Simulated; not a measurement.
Crystal: TiSi.

```xyz
2
Lattice="3.7989 0.0000 0.0000 0.0000 1.8067 2.1395 0.0000 -1.8067 2.1395" Properties=species:S:1:pos:R:3 pbc="T T T"
Ti    0.0000    0.0000    0.1919
Si    1.8995    0.0000    2.3819
```

The cell comes from a database or a generator and needn't be the stable form of this composition.

```yaml
Program: an electronic-structure code
Task: relaxation of cell and atoms
Functional: PBEsol
Dispersion: D3(BJ)
Potentials_or_basis: built-in PAW
Cutoff: "420 eV (not typed: the program's choice for these potentials)"
k_mesh: 7 × 10 × 10
Occupations: fermi-dirac, width 0.05 eV
Spin: no spin polarisation
```

At the start: volume 14.68 Å³/atom.

Where does the relaxation end?

It ends after 7 steps and the volume is 13.50 Å³/atom (-8.1 %); space group Cmmm (No. 65, to 0.05 Å).

Step by step:
```tsv
step	energy change (eV)	largest force (eV/Å)	volume (Å³)
1	0.0000	0.0422	29.37
2	-0.0809	0.0480	26.69
3	-0.0865	0.0331	27.01
4	-0.0874	0.0198	27.01
5	-0.0875	0.0062	26.98
6	-0.0876	0.0002	27.00
7	-0.0873	0.0002	27.00
```

Final structure:
```
CELL_PARAMETERS angstrom
3.76844 0.00000 0.00000
0.00000 1.77565 2.01740
0.00000 -1.77565 2.01740
ATOMIC_POSITIONS crystal
Ti 0.00000 0.05074 0.05074
Si 0.50000 0.55076 0.55076
```

Caveat: the plane-wave basis is chosen anew once the cell has moved, so the energies of steps on either side of that aren't comparable; pairwise dispersion overbinds metals, which lowers pressure and volume; the PAW data sets come from PBE, with cores solved anew for the run's functional, which leaves a small shift of forces and pressure.

Timing: the PBEsol+D3(BJ) cell relaxation behind this (2 atoms in its input) took 20 s (wall time) on 2 threads of Arm Neoverse V2, with a peak memory of 0.37 GiB. Command: `dft run input.yaml --threads 2 --pin off --max-ram 5632MiB --backend cpu --events-out ev --progress --plain --runs-dir out`. The host was shared, and the program was a development build.
